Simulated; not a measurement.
# Straining TePtSe

Computed with DFT PBEsol, scalar-relativistic, plane waves, PAW. (420 eV cutoff, 12×12×8 k-mesh, Gaussian smearing of 0.10 eV, no spin polarisation)

Starting point, cell and atoms relaxed:

```yaml
crystal:
  lattice:
    - [3.91243, 0.00000, 0.00000]
    - [-1.95621, 3.38826, 0.00000]
    - [0.00000, 0.00000, 4.94723]
  atoms:
    - { symbol: Te, position: [0.00000, 0.00000, 0.26904] }
    - { symbol: Pt, position: [0.33333, 0.66667, 0.99048] }
    - { symbol: Se, position: [0.66667, 0.33333, 0.74047] }
```

Deformation: all cell vectors scaled alike, the atoms relaxed, all within the symmetry that the strain leaves. Energies are extrapolated to zero smearing.

Spin–orbit coupling is left out, which can shift energies with elements as heavy as these.

| strain (%) | ΔE (meV/atom) | a (Å) | b (Å) | c (Å) |
| --- | --- | --- | --- | --- |
| -6.0 | 234.6 | 3.678 | 3.678 | 4.650 |
| -4.0 | 94.8 | 3.756 | 3.756 | 4.749 |
| -2.0 | 21.4 | 3.834 | 3.834 | 4.848 |
| +0.0 | 0.0 | 3.912 | 3.912 | 4.947 |
| +2.0 | 17.7 | 3.991 | 3.991 | 5.046 |
| +4.0 | 63.8 | 4.069 | 4.069 | 5.145 |
| +6.0 | 130.5 | 4.147 | 4.147 | 5.244 |

Task: What stiffness (1/V) d²E/dε² at zero strain does a cubic fit over all points give?

Result: A cubic fit gives (1/V) d²E/dε² = 745 GPa at zero strain (nine times the bulk modulus at fixed shape).

Wall times with 3 atoms in the input, where recorded: PBEsol single point, 21 s; PBEsol relaxation (6 runs), 80 s to 2.3 min each. They ran on one thread (processor not recorded). This isn't a like-for-like benchmark. The program was a development build.
